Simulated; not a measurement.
# ZrH: hydrostatic pressure series

The calculation used DFT PBEsol, scalar-relativistic, plane waves, PAW. (420 eV cutoff, 14×14×8 k-mesh, Gaussian smearing of 0.10 eV, no spin polarisation)

The relaxed crystal:

```yaml
crystal:
  lattice:
    - [3.19028, 0.00000, 0.00000]
    - [0.00000, 3.19028, 0.00000]
    - [0.00000, 0.00000, 4.99051]
  atoms:
    - { symbol: Zr, position: [0.00000, 0.50000, 0.00000] }
    - { symbol: Zr, position: [0.50000, 0.00000, 0.50000] }
    - { symbol: H, position: [0.00000, 0.00000, 0.75000] }
    - { symbol: H, position: [0.00000, 0.00000, 0.25000] }
```

Cell and atoms are relaxed at each pressure within the symmetry of the start, at zero temperature, so transitions that lower the symmetry aren't seen. The k-mesh given is that at zero pressure and may differ at others. a, b and c are the lengths of the cell vectors above. ΔH is E + PV over the energy at zero pressure.

```
P (GPa) V (Å³/atom) V/V0  a (Å) b (Å) c (Å)  ΔH (eV/atom)
     -3        13.03  1.026  3.222  3.222  5.021        -0.241
      0        12.70  1.000  3.190  3.190  4.991         0.000
      3        12.40  0.977  3.160  3.160  4.967         0.235
      8        11.97  0.943  3.118  3.118  4.925         0.615
     15        11.46  0.903  3.064  3.064  4.884         1.127
     30        10.60  0.835  2.959  2.959  4.844         2.159
     60         9.42  0.742  2.801  2.801  4.800         4.023
```

Timing: 7 of the runs behind this (inputs of 4 atoms) took 32 to 53 s of wall time each (median 38 s), on one thread of Arm Neoverse V1 or Arm Neoverse V2. Of these: PBEsol cell relaxation, 38 s. Launch command of the longest: `dft run input.yaml --threads 1 --pin off --max-ram 2560MiB --backend cpu --events-out ev --progress --plain --runs-dir out`. The hosts were shared with other jobs. The program was a development build.
